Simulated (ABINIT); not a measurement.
TaRu:

```
Ta Ru
1.0
     1.65412   -2.34161    0.00000
     1.65412    2.34161    0.00000
     0.00000    0.00000    4.16242
Ta Ru
1 1
Cartesian
  1.6541 0.0000 2.0812
  0.0000 0.0000 0.0000
```

The cell comes from a database or a generator and needn't be the stable form of this composition.

Base run:

* Program: ABINIT 10.8.3 (patched build)
* Functional: RPBE
* Potentials or basis: JTH PAW PBE v2.0
* Cutoff: 626 eV
* k mesh: 10 × 10 × 7
* Occupations: fermi-dirac, width 0.05 eV
* Spin: no spin polarisation

Its results: band gap on the k mesh none (metal or under the smearing width); pressure 2.7 GPa.

Q: After a change of settings the same cell gave: band gap on the k mesh none (metal or under the smearing width); pressure 8.5 GPa. Which change was it?
A. functional from RPBE to PBE
B. functional from RPBE to revPBE
C. functional from RPBE to LDA
D. functional from RPBE to BLYP

A: D.

Caveats: the PAW data sets were made with another functional, which shifts forces and pressure a little.

Run times: 11 timed runs behind this (inputs of 2 atoms) needed 1.7 to 6.7 min of wall time each (median 1.8 min), on one thread of Arm Neoverse V1. For example: LDA single point, 1.7 min; BLYP single point, 1.8 min. Each time covers all that its run computed. The hosts were shared with other jobs.
